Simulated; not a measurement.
PIr2:

```
CELL_PARAMETERS angstrom
0.00000 2.76750 2.76750
2.76750 0.00000 2.76750
2.76750 2.76750 0.00000
ATOMIC_POSITIONS crystal
Ir 0.75000 0.75000 0.75000
Ir 0.25000 0.25000 0.25000
P 0.00000 0.00000 0.00000
```

Base run:

- Program: an electronic-structure code
- Functional: PBEsol
- Potentials or basis: built-in PAW
- Cutoff: 420 eV (not typed: the program's choice for these potentials)
- k mesh: 6 × 6 × 6
- Occupations: fermi-dirac, width 0.05 eV
- Spin: spin-orbit coupling, no magnetisation

Its results: band gap on the k mesh none (metal or under the smearing width); pressure -0.1 GPa.

Question: The run is repeated on the same cell with these changes: functional from PBEsol to LDA. What comes out?

Answer: Band gap on the k mesh none (metal or under the smearing width); pressure -4.6 GPa.

LDA binds more tightly than PBEsol, so the same cell stands under less pressure.

Caveats: the PAW data sets come from PBE, with cores solved anew for the run's functional, which leaves a small shift of forces and pressure.

Wall-clock times with 3 atoms in the input: LDA band structure with spin-orbit coupling, 33 s; PBEsol band structure with spin-orbit coupling, 34 s. They ran on 2 threads of Arm Neoverse V1. The times give a sense of scale, and aren't a controlled comparison. The hosts were shared, so the times are rough. The program was a development build.
